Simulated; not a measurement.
NiS (Millerite):

```
CELL_PARAMETERS angstrom
4.80950 2.77677 1.04997
-4.80950 2.77677 1.04997
0.00000 -5.55353 1.04997
ATOMIC_POSITIONS crystal
Ni 0.26362 0.00019 0.00019
Ni 0.00019 0.00019 0.26362
Ni 0.00019 0.26362 0.00019
S 0.39160 0.72880 0.72880
S 0.72880 0.72880 0.39160
S 0.72880 0.39160 0.72880
```

Base run:

```yaml
Program: an electronic-structure code
Functional: LDA
Potentials_or_basis: built-in PAW
Cutoff: 420 eV
Density_cutoff: 1680 eV
k_mesh: 9 × 9 × 9
Occupations: fermi-dirac, width 0.05 eV
Spin: collinear spin, ferromagnetic start
Starting_moments: "[1.0, 1.0, 1.0, 0.0, 0.0, 0.0] μB"
```

Its results: band gap on the k mesh none (metal or under the smearing width); pressure -11.9 GPa; net moment 0.00 μB per cell; largest force 0.261 eV/Å.

Q: After a change of settings the same cell gave: band gap on the k mesh none (metal or under the smearing width); pressure -7.9 GPa; net moment 0.00 μB per cell; largest force 0.176 eV/Å. Which change was it?
A. functional from LDA to r2SCAN; cutoff from 420 eV to 500 eV; density cutoff from 1680 eV to 2000 eV
B. functional from LDA to PBEsol
C. functional from LDA to BLYP

A: B.

PBEsol binds less tightly than LDA, so the same cell stands under more pressure.

Caveats: the PAW data sets come from PBE, with cores solved anew for the run's functional, which leaves a small shift of forces and pressure.

Not every run made on this cell is shown here.

Wall time of the runs with 6 atoms in the input: BLYP band structure, 37 s; LDA band structure, 62 s; PBEsol band structure, 63 s; r2SCAN band structure, 2.1 min. They ran on 2 threads of various AMD EPYC and Intel Xeon processors. The times give a sense of scale, and aren't a controlled comparison. The hosts were shared, and the program was a development build.
